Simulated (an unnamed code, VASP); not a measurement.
# One calculation of LiTaO3, two programs

```
Ta O Li
1.0
     2.57700    1.48783    4.59433
    -2.57700    1.48783    4.59433
     0.00000   -2.97566    4.59433
Ta O Li
2 6 2
Direct
  0.49910 0.49910 0.49910
  0.99910 0.99910 0.99910
  0.13630 0.77357 0.38073
  0.77357 0.38073 0.13630
  0.38073 0.13630 0.77357
  0.88073 0.27357 0.63630
  0.63630 0.88073 0.27357
  0.27357 0.63630 0.88073
  0.21920 0.21920 0.21920
  0.71920 0.71920 0.71920
```

Alike in both runs: task relaxation of cell and atoms; functional PBE; k mesh 5 × 5 × 5; occupations fermi-dirac, width 0.05 eV; no spin polarisation.

```csv
,VASP,unnamed code
version,VASP 6.6.1,unnamed code
potentials or method,"VASP PAW PBE potentials, release 64 (Ta_pv, O, Li_sv)",unnamed-code PAW
plane-wave cutoff (eV),600,420
valence electrons in the cell,64,68
```

|  | VASP | unnamed code | unnamed code less VASP |
| --- | --- | --- | --- |
| gap on the k mesh at the Fermi level, each at its own relaxed structure (eV) | 3.72 | 3.81 | +0.083 |
| relaxed volume (Å³/atom) | 10.83 | 10.83 | +0.004 |
| relaxed cell length with the largest relative difference (Å) | 5.524 | 5.524 | +0.0002 |
| energy change over the relaxation (meV/atom) | -5 | -4 | +0.7 |

The two sets of potentials don't hold the same shells in valence.

Caveats: spin-orbit coupling is left out, which moves the levels of the heavy elements; the cutoff is under 1.25 times the usual one of these potentials, so pressure, stress and relaxed cells hold a basis-set (Pulay) error (VASP); an odd mesh through Γ misses points on the zone boundary, where band edges often lie (VASP); odd divisions of the mesh miss points on the zone boundary, where band edges often lie, so the gap on the mesh can be too wide (unnamed code); the plane-wave basis is chosen anew once the cell has moved, so the energies of steps on either side of that aren't comparable (unnamed code); the pressure holds a Pulay correction of +0.6 GPa for the finite cutoff (unnamed code). PBE usually gives volumes a little too large and moduli too small.

How long it took:

|  | VASP | unnamed code |
| --- | --- | --- |
| wall time | not given | 20 s |
| run on | 1 core | 4 threads |
| processor | Intel Xeon 6975P-C (Granite Rapids) | Arm Neoverse V2 |
| launch command | `mpirun -np 1 vasp_std > vasp.out` | `dft run input.yaml --threads 4 --pin off --max-ram 11264MiB --backend cpu --events-out ev --progress --plain --runs-dir out` |

Each time is that of a single run on a host shared with other jobs, which can slow it. The unnamed code's time covers its whole relaxation, of 9 steps. The unnamed code was a development build. These times show the scale of the cost.
